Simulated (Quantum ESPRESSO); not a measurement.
A run of Quantum ESPRESSO 7.5:

Contents of pw.in:

```
&CONTROL
  calculation = 'scf'
  prefix = 'pwscf'
  outdir = './tmp'
  pseudo_dir = './pseudo'
  tprnfor = .true.
  tstress = .true.
  disk_io = 'nowf'
/
&SYSTEM
  ibrav = 0
  nat = 3
  ntyp = 2
  ecutwfc = 56
  ecutrho = 448
  nbnd = 37
  occupations = 'smearing'
  smearing = 'fd'
  degauss = 0.00367493
  nspin = 2
  starting_magnetization(1) = 0
  starting_magnetization(2) = 0.1176
/
&ELECTRONS
  conv_thr = 6d-10
  electron_maxstep = 120
  mixing_beta = 0.3
/
ATOMIC_SPECIES
Pd   106.4200 pd_pbesol_v1.4.uspp.F.UPF
Co    58.9332 co_pbesol_v1.2.uspp.F.UPF
CELL_PARAMETERS angstrom
   2.6379305253    0.0000000000    0.0000000000
  -1.3189652627    2.2845148484    0.0000000000
   0.0000000000    0.0000000000    6.3193440000
ATOMIC_POSITIONS crystal
Pd    -0.0248430000   -0.0045820000    0.0062320000
Co     0.6651080000    0.3304920000    0.3443880000
Co     0.3183260000    0.6764040000    0.6465590000
K_POINTS automatic
12 12 4 0 0 0
```

Potentials or basis: GBRV 1.5 PBEsol.

Run with:

```console
$ OMP_NUM_THREADS=1 mpirun -n 2 pw.x -nk 2 -in pw.in > pw.out
```

Hardware: 2 MPI ranks on Intel(R) Xeon(R) Platinum 8259CL CPU @ 2.50GHz (Skylake/Cascade Lake), with other jobs on the host.

Q: Estimate the wall time of this run.

A: Wall time 9.4 min on 2 MPI ranks on Intel(R) Xeon(R) Platinum 8259CL CPU @ 2.50GHz (Skylake/Cascade Lake), with other jobs on the host, peak memory 0.86 GiB a rank. Counts: scf iterations 21, k pools 2, bands 37, k points 292, g dense 41157.
